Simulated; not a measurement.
## GaP: moving P off its site

GaP, F-43m, a = 5.505 Å. The program: PBE, PAW, 420 eV, Γ-centred 6×6×6 mesh on 8 atoms, Gaussian smearing 0.05 eV; no spin polarisation.

```
CELL_PARAMETERS angstrom
5.50507 0.00000 0.00000
0.00000 -5.50507 0.00000
0.00000 0.00000 -5.50507
ATOMIC_POSITIONS crystal
Ga 0.00000 0.00000 0.00000
Ga 0.50000 0.50000 0.00000
Ga 0.50000 0.00000 0.50000
Ga 0.00000 0.50000 0.50000
P 0.75000 0.75000 0.75000
P 0.25000 0.25000 0.75000
P 0.25000 0.75000 0.25000
P 0.75000 0.25000 0.25000
```

Atom 5 (P) moves by x along the unit vector (0.577, 0.577, 0.577), with its periodic images; all else is held. y is the free energy of the cell over the start, F the force along the path summed over the moved atoms.

```tsv
x (Å)	y (meV)	F (eV/Å)
-0.200	?	?
-0.120	73.0	1.15
-0.040	8.7	0.43
0.000	0.0	0.00
0.080	38.9	-1.01
0.160	167.5	-2.25
0.200	272.0	-2.98
```

Q: Fit y = c2 x² + c3 x³ + c4 x⁴ to the energies of the other rows, give the force constant, and predict energy and force of the missing row.

A: Least squares on the rows shown. y = 5634.9 x² + 5127.7 x³ + 3480.7 x⁴. The force constant is 2 c2 = 11.3 eV/Å² (for all images moving together, not for a lone atom). The force −dy/dx at the missing row is 1.75 eV/Å (computed 1.71). At x = -0.200 the fit asked for gives 189.9 meV. The run gave 188.5 meV, so the fit is 1.4 meV too high, a small miss on the scale of the series. The form still works here, 25 % of the fitted range beyond its end.

Timing: 7 of the runs behind this (PBE single point; inputs of 8 atoms) took 17 to 31 s of wall time each (median 24 s), on one thread of Intel Xeon Platinum 8259CL (Skylake/Cascade Lake). Launch command: `dft run input.yaml --threads 1 --pin off --max-ram 2560MiB --backend cpu --events-out ev --progress --plain --runs-dir out`. The hosts were shared, so the times are rough. The program was a development build.
